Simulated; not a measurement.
## Calculated O-17 NMR of the central transition for AlPO4

Cell: a computed structure from the Materials Project (it need not be an observed phase), atoms as given.

```cif
data_AlPO4
_symmetry_space_group_name_H-M 'P6_422'
_symmetry_Int_Tables_number 181
_cell_length_a 5.1133
_cell_length_b 5.1133
_cell_length_c 11.2544
_cell_angle_alpha 90.000
_cell_angle_beta 90.000
_cell_angle_gamma 120.000
loop_
_atom_site_label
_atom_site_type_symbol
_atom_site_symmetry_multiplicity
_atom_site_Wyckoff_symbol
_atom_site_fract_x
_atom_site_fract_y
_atom_site_fract_z
Al Al 3 d 0.5000 0.5000 0.1667
P P 3 c 0.5000 0.0000 0.0000
O O 12 k 0.7731 0.5791 0.7440
```

One atom of each set is listed.

The numbers come from a DFT calculation (r2SCAN, plane waves and PAW, scalar-relativistic, 500 eV cutoff, Γ-centred 5×5×2 k-points, Fermi–Dirac smearing 0.02 eV).

O-17 has I = 5/2 and Q = -25.58 mb (Pyykkö 2018); at 23.5 T its Larmor frequency is ν₀ = 135.7 MHz. Only the quadrupole interaction is simulated: positions count from each site's isotropic chemical shift, and J coupling is left out, as are shift anisotropy and dipolar coupling, which fast spinning averages.

(1) Simulate the second-order pattern (fast magic-angle spinning, Gaussian broadening 0.2 kHz) of site O (1 P at 1.52 Å, 1 Al at 1.73 Å, angle 155°).

Results:

(1) The calculation gives C_Q = -6.65 MHz and η = 0.05, so ν_Q = 0.997 MHz and the centre of gravity lies at -14.4 ppm (-1.95 kHz).

| offset (kHz) | height |
| --- | --- |
| -5.060 | 0 |
| -4.858 | 3 |
| -4.655 | 5 |
| -4.452 | 6 |
| -4.250 | 6 |
| -4.047 | 6 |
| -3.845 | 6 |
| -3.642 | 7 |
| -3.440 | 7 |
| -3.237 | 16 |
| -3.035 | 72 |
| -2.832 | 65 |
| -2.630 | 48 |
| -2.427 | 42 |
| -2.225 | 40 |
| -2.022 | 39 |
| -1.820 | 40 |
| -1.617 | 41 |
| -1.414 | 45 |
| -1.212 | 51 |
| -1.009 | 66 |
| -0.807 | 100 |
| -0.604 | 43 |
| -0.402 | 1 |

At O V_zz points along the shorter of its two bonds, to P (within 5°).

The run behind this (18 atoms in its input) took 23 s of wall time on one thread of AMD EPYC 9R14 (Zen 4). Command: `dft run input.yaml --threads 1 --pin off --max-ram 2560MiB --backend cpu --events-out ev --progress --plain --runs-dir out`. The host was shared, so the time is rough. The program was a development build.
